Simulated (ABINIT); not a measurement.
BRh:

```xyz
4
Lattice="3.3771 0.0000 0.0000 -1.6885 2.9246 0.0000 0.0000 0.0000 4.0957" Properties=species:S:1:pos:R:3 pbc="T T T"
Rh    0.0000    1.9498    1.0239
Rh    1.6885    0.9749    3.0718
B     0.0000    0.0000    2.0478
B     0.0000    0.0000    0.0000
```

The cell comes from a database or a generator and needn't be the stable form of this composition.

| Item | Value |
| --- | --- |
| Program | ABINIT 10.8.3 (patched build) |
| Task | single point |
| Functional | PBE |
| Potentials or basis | JTH PAW PBE v2.0 |
| Cutoff | 435 eV |
| k mesh | 9 × 9 × 7 |
| Occupations | fermi-dirac, width 0.05 eV |
| Spin | no spin polarisation |

On this cell: pressure 3.2 GPa; largest force under 0.003 eV/Å; band gap on the k mesh none (metal or under the smearing width).

The same run follows on a disturbed copy (atoms moved at random, drawn with an rms of 0.05 Å):

```xyz
4
Lattice="3.3771 0.0000 0.0000 -1.6885 2.9246 0.0000 0.0000 0.0000 4.0957" Properties=species:S:1:pos:R:3 pbc="T T T"
Rh   -0.0173    2.0058    1.0693
Rh    1.6934    0.9736    3.0788
B    -0.0180    0.0177    2.0143
B    -0.0143    0.0229   -0.0075
```

Question: What changes?

Answer: The energy (extrapolated to zero smearing) moves by +9.5 meV/atom; pressure 3.8 GPa; largest force 0.939 eV/Å; band gap on the k mesh none (metal or under the smearing width).

Forces on the atoms (eV/Å):
```
Rh   0.089 -0.578 -0.735
Rh  -0.263  0.430  0.447
B    0.096  0.125  0.326
B    0.079  0.023 -0.038
```

Stress tensor (GPa, compression positive):
```
 3.11  0.19 -0.04
 0.19  3.98  0.39
-0.04  0.39  4.17
```

Run times: of two timed runs behind this (PBE single point; inputs of 4 atoms), the shorter needed 45 s of wall time and the longer 4.2 min, on one thread of Arm Neoverse V1. Launch command: `abinit run.abi > log 2>&1`. The hosts were shared with other jobs, which can slow a run.
